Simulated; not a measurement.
# Debugging a calculation of NbAs₂

The input below was meant for crystalline NbAs₂, with PBE, plane waves and PAW.

```yaml
crystal:
  lattice:
    - [4.6785, -1.69115, 0.0]
    - [4.6785, 1.69115, 0.0]
    - [-3.83223, 0.0, 6.78449]
  atoms:
    - { symbol: Nb, position: [0.8444, 0.8444, 0.3044] }
    - { symbol: Nb, position: [0.1556, 0.1556, 0.6956] }
    - { symbol: As, position: [0.0729, 0.2069, 0.0257] }
    - { symbol: As, position: [0.7931, 0.9271, 0.9743] }
    - { symbol: As, position: [0.6068, 0.5828, 0.3928] }
    - { symbol: As, position: [0.4172, 0.3932, 0.6072] }
basis:
  ecutwfc: 420
kpoints:
  mp_grid: { grid: [1, 1, 1] }
hamiltonian:
  xc: pbe
scf:
  occupations: { method: gaussian, width: 0.1 }
output:
  forces: true
  stress: true
  eigenvalues: true
```

Command:

```bash
dft run input.yaml --threads 1 --pin off --max-ram 2560MiB --backend cpu --events-out ev --progress --plain --runs-dir out
```

Output, shortened (HF is the Harris–Foulkes energy, dr2 the density residual in eV):

```text
Pseudopotential: Nb, paw, valence charge 13, recommended cutoff 420 eV (normal)
Pseudopotential: As, paw, valence charge 15, recommended cutoff 420 eV (normal)
Crystal: 6 atoms, lattice volume = 107.358 Å³
Basis set: ecut = 420 eV, 2119 PW (Γ), exchange–correlation on 72×72×108 points (8 copies of the dense FFT grid, shifted against one another)
Bands: 52, of which v1, the nominal top of the filled ones, is band 43 counted from 1 (42 counted from 0)
Symmetry: 2 space group operations
Space group: C2 (ITA 5), of the structure as read, at distance tolerance 4.8e-5 Å
k-points: 1
Initial density: superposition of atomic densities, corrected by the library's trained network
SCF iter   1: HF=-28527.306828 eV  Δρ=4.45e-2  dr2=4.13e0
SCF iter   2: HF=-28526.645587 eV  Δρ=2.49e-2  dr2=1.24e0
SCF iter   3: HF=-28526.376535 eV  Δρ=4.61e-3  dr2=2.56e-2
SCF iter   4: HF=-28526.380306 eV  Δρ=1.27e-3  dr2=2.22e-3
automatic band count: iteration 4 solves 50 bands in place of 52: the levels show a gap, and the empty bands left out lie too high to hold charge; the band table lists the bands solved (type scf.n_extra_bands for more)
   ...
SCF iter   7: HF=-28526.380025 eV  Δρ=3.95e-5  dr2=1.96e-6
SCF iter   8: HF=-28526.380027 eV  Δρ=8.25e-6  dr2=1.00e-7
SCF iter   9: F=-28526.380027 eV  HF=-28526.380027 eV  Δρ=2.91e-6  dr2=1.36e-8
SCF 1 converged in 9 iterations: F = -28526.380027 eV  dr2 = 1.36e-8
SCF converged after 9 iterations
Free energy (F): -28526.380027 eV
E sigma→0 (E₀):  -28526.380027 eV
Fermi energy:    15.374096 eV
--- Forces (eV/Å), atoms counted from 1 ---
  atom   1  Nb     2.53917060     0.88752758    -0.19371322
  atom   2  Nb    -2.53917060     0.88752758     0.19371322
  atom   3  As     2.94269198    -1.63104939     0.89649367
  atom   4  As    -2.94269198    -1.63104939    -0.89649367
  atom   5  As     0.19762774     0.74352004     1.50310472
  atom   6  As    -0.19762774     0.74352004    -1.50310472
--- Stress (GPa, compression-positive) ---
       -3.824846       0.000000       2.341144
        0.000000      18.331645       0.000000
        2.341144       0.000000      17.627869
  P = ⅓ Tr σ = 10.7116 GPa (107.116 kbar)
```

**Question.** The run converged, but its numbers aren't those of the intended crystal and state. Why?

**Answer.** The fault is one k-point for a metal. One point can't sample a Fermi surface. The cure is a converged mesh.

The change to the input:

```diff
 kpoints:
-  mp_grid: { grid: [1, 1, 1] }
+  mp_grid: { grid: [12, 12, 6] }
```

With the mended input the run converges and gives no gap, a largest force of 1.049 eV/Å. The faulty run's energy lay 945 meV per atom higher.

The mended run took 4.7 min on 1 thread of Intel(R) Xeon(R) Processor @ 2.50GHz (Skylake/Cascade Lake) (shared host), peak memory 1.1 GiB.